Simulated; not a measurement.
**How far is PAW off for HgPt?**

```
Hg Pt
1.0
     3.01971    0.00000    0.00000
     0.00000    3.01971    0.00000
     0.00000    0.00000    3.88772
Hg Pt
1 1
Direct
  0.00000 0.00000 0.00000
  0.50000 0.50000 0.50000
```

Atoms are numbered in the order listed.

The cell comes from COD entry 1523215, which wasn't checked; take it as a given geometry. The listed cell was then made from it by scaling, straining or moving an atom.

Spin–orbit coupling is left out, though it moves levels of the heavy atoms by tenths of an eV or more.

All numbers are computed: DFT, PBE, PAW with the program's default frozen-core files, scalar-relativistic; DFT, PBE, all-electron LAPW, scalar-relativistic.

For PAW: a Γ-centred 12×12×10 k mesh, Fermi–Dirac smearing of 0.03 eV, cutoff 420 eV, no spin polarisation. LAPW targets a basis error of 0.5 meV/atom. The runs share mesh, smearing and spin set-up. Plane-wave (PAW) pressures include the program's estimate of the Pulay term.

Stress and pressure are positive in compression.

The change that made this cell: volume scaled by 1.05.

PAW results:

```tsv
quantity	PAW
pressure (GPa)	2.91
stress xx (GPa)	2.76
stress zz (GPa)	3.22
```

Q: What does full-potential LAPW give for the same quantities?

A: 
```tsv
quantity	LAPW
pressure (GPa)	2.88
stress xx (GPa)	2.72
stress zz (GPa)	3.20
```

Cost: of two timed runs behind this (inputs of 2 atoms), the shorter took 8.9 s of wall time and the longer 95 s, on one thread (processor not recorded). Launch command: `dft run input.yaml --threads 1 --pin off --max-ram 2048MiB --backend cpu --events-out ev --progress --plain --runs-dir out`. The program was a development build.
